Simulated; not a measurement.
**AgI: pressure against volume**

One table from this session's results is given with a row withheld; the runs are named, their logs left out.

Computed with an electronic-structure code (DFT LDA, scalar-relativistic, unless a step's input says otherwise).

## The structure to begin with

It takes space group P4/nmm (No. 129, tetragonal). The conventional cell has a = 4.580 Å, b = 4.580 Å, c = 6.000 Å, α = 90.00°, β = 90.00°, γ = 90.00°. Around Ag (site symmetry -4m2) lie 4 I at 2.91 Å and 4 Ag at 3.24 Å. Around I (site symmetry 4mm) lie 4 Ag at 2.91 Å.

As a file:

```xyz
4
Lattice="4.5800 0.0000 0.0000 0.0000 4.5800 0.0000 0.0000 0.0000 6.0000" Properties=species:S:1:pos:R:3 pbc="T T T"
Ag    0.0000    0.0000    0.0000
Ag    2.2900    2.2900    0.0000
I     2.2900    0.0000    1.8000
I     0.0000    2.2900    4.2000
```

Atoms are numbered in the order of the input: Ag1, Ag2, I3, I4.

The first run:

Input file input.yaml:

```yaml
crystal:
  lattice:
    - [4.5181005202, 0.0, 0.0]
    - [0.0, 4.5181005202, 0.0]
    - [0.0, 0.0, 5.9189089784]
  atoms:
    - { symbol: Ag, position: [0.0, 0.0, 0.0] }
    - { symbol: Ag, position: [0.5, 0.5, 0.0] }
    - { symbol: I, position: [0.5, 0.0, 0.3] }
    - { symbol: I, position: [0.0, 0.5, 0.7] }
kpoints:
  mp_grid: { grid: [6, 6, 5] }
  band_path:
    path:
      - [0.0, 0.0, 0.0]
      - [0.0, 0.5, 0.0]
      - [0.5, 0.5, 0.0]
      - [0.0, 0.0, 0.0]
      - [0.0, 0.0, 0.5]
      - [0.0, 0.5, 0.5]
      - [0.5, 0.5, 0.5]
      - [0.0, 0.0, 0.5]
      - [0.0, 0.5, 0.0]
    npoints: 5
scf:
  occupations: { method: fermi_dirac, width: 0.02 }
hamiltonian:
  xc: lda
  pseudopotentials: { kind: all_electron, lapw: { basis_error: 0.001 } }
output:
  forces: true
  stress: true
  eigenvalues: true
```

On the command line:

```console
dft run input.yaml --threads 1 --pin off --max-ram 4096MiB --backend cpu --events-out ev --progress --plain --runs-dir out
```

Among the steps run: Volume × 0.96, LAPW; Volume × 0.96, PAW; Volume × 0.96, crystal datasets; Volume × 0.99, LAPW; Volume × 0.99, PAW; Volume × 0.99, crystal datasets; Volume × 1.02, LAPW; Volume × 1.02, PAW; Volume × 1.02, crystal datasets; Volume × 1.06, LAPW; Volume × 1.06, PAW; Volume × 1.06, crystal datasets.

One table of the session follows, with a row left open; its other results are not shown here.

| method | volume (Å³/atom) | pressure (GPa) | gap on the k mesh (eV) | largest force (eV/Å) |
| --- | --- | --- | --- | --- |
| LAPW | 30.206 | -2.79 | 1.05 | 0.427 |
| LAPW | 31.150 | -3.75 | 1.06 | 0.619 |
| LAPW | 32.094 | -4.52 | 1.07 | 0.785 |
| LAPW | 33.352 | -5.31 | 1.09 | 0.971 |
| PAW | 30.206 | -2.80 | 1.05 | 0.429 |
| PAW | 31.150 | -3.76 | 1.06 | 0.621 |
| PAW | 32.094 | -4.53 | 1.07 | 0.786 |
| PAW | 33.352 | -5.32 | 1.09 | 0.972 |
| crystal datasets | 30.206 | -2.79 | 1.05 | 0.427 |
| crystal datasets | 31.150 | -3.75 | 1.06 | 0.619 |
| crystal datasets | 32.094 | -4.53 | 1.07 | 0.784 |
| crystal datasets | 33.352 | ? | ? | ? |

**Question.** Estimate the row for crystal datasets, 33.352.

As computed: pressure (GPa): -5.31; gap on the k mesh (eV): 1.09; largest force (eV/Å): 0.970.

Limits of these values: Warnings in the runs' records: gradients without spin orbit, crystal datasets made.

Timing: 12 timed runs behind this (inputs of 4 atoms) took 8.9 to 59 s of wall time each (median 13 s), on one thread of Arm Neoverse V1. The hosts were shared with other jobs. The program was a development build.
